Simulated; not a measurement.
## RbCl: pressure against volume, fitted

```xyz
2
Lattice="3.7420 0.0000 0.0000 0.0000 3.7420 0.0000 0.0000 0.0000 3.7420" Properties=species:S:1:pos:R:3 pbc="T T T"
Rb    0.0000    0.0000    0.0000
Cl    1.8710    1.8710    1.8710
```

Atom numbers follow the list: Rb1, Cl2.

The cell is COD entry 1011313, as deposited and not checked against the literature; nothing was relaxed.

The calculation used DFT, LDA, all-electron LAPW, scalar-relativistic.

Numerical set-up: a Γ-centred 7×7×7 k mesh, Fermi–Dirac smearing of 0.02 eV, basis error target 0.25 meV/atom, no spin polarisation.

The cell is scaled evenly. Fractional coordinates are held (clamped ions).

| V (Å³/atom) | P (GPa) |
| --- | --- |
| 24.627 | 3.30 |
| 25.151 | 2.44 |
| 25.675 | 1.68 |
| 25.937 | 1.33 |
| 26.199 | 1.01 |
| 26.461 | 0.70 |
| 26.723 | 0.41 |
| 27.771 | -0.60 |

(1) Fit a third-order Birch–Murnaghan curve to the pressures.

(2) Predict the pressure at the withheld volume, 27.247 Å³/atom.

## Answers

(1) P = (3B0/2)(y^(7/2) − y^(5/2))[1 + (3/4)(B0′ − 4)(y − 1)] with y = (V0/V)^(2/3) fits within 0.01 GPa for V0 = 27.118 Å³/atom, B0 = 26.7 GPa and B0′ = 5.12.

(2) There y = 0.9968, so the fit gives -0.13 GPa; the run gave -0.13 GPa.

Cost: 9 timed runs behind this (inputs of 2 atoms) needed 6.6 to 9.6 s of wall time each (median 7 s), on one thread of Arm Neoverse V1 or Intel Xeon Platinum 8375C (Ice Lake). Launch command: `dft run input.yaml --threads 1 --pin off --max-ram 3072MiB --backend cpu --events-out ev --progress --plain --runs-dir out`. The hosts were shared, so the times are rough. The program was a development build.
